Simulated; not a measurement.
Crystal: Bi2Te2Se.

```
CELL_PARAMETERS angstrom
2.16097 1.24764 10.58557
-2.16097 1.24764 10.58557
0.00000 -2.49527 10.58557
ATOMIC_POSITIONS crystal
Bi 0.39172 0.39172 0.39172
Bi 0.60828 0.60828 0.60828
Te 0.78040 0.78040 0.78040
Te 0.21960 0.21960 0.21960
Se 0.00000 0.00000 0.00000
```

The cell is a database's computed one.

Base run:

* Program: an electronic-structure code
* Functional: LDA
* Potentials or basis: built-in PAW
* Cutoff: 420 eV (not typed: the program's choice for these potentials)
* k mesh: 5 × 5 × 5
* Occupations: fermi-dirac, width 0.05 eV
* Spin: spin-orbit coupling, no magnetisation

Its results: band gap on the k mesh 0.16 eV, indirect (least direct gap 0.27 eV); pressure -2.3 GPa; largest force 0.062 eV/Å.

**Question.** The run is repeated on the same cell with these changes: functional from LDA to PBE. What comes out?

**Answer.** Band gap on the k mesh 0.17 eV, indirect (least direct gap 0.19 eV); pressure 1.2 GPa; largest force 0.248 eV/Å.

PBE binds less tightly than LDA, so the same cell stands under more pressure.

Caveats: the PAW data sets come from PBE, with cores solved anew for the run's functional, which leaves a small shift of forces and pressure (some runs).

Wall times with 5 atoms in the input: PBE band structure with spin-orbit coupling, 5.6 min; LDA band structure with spin-orbit coupling, 6.6 min. They ran on 2 threads of Intel Xeon at 2.5 GHz (Skylake/Cascade Lake). This isn't a like-for-like benchmark. The hosts were shared, so the times are rough. The program was a development build.
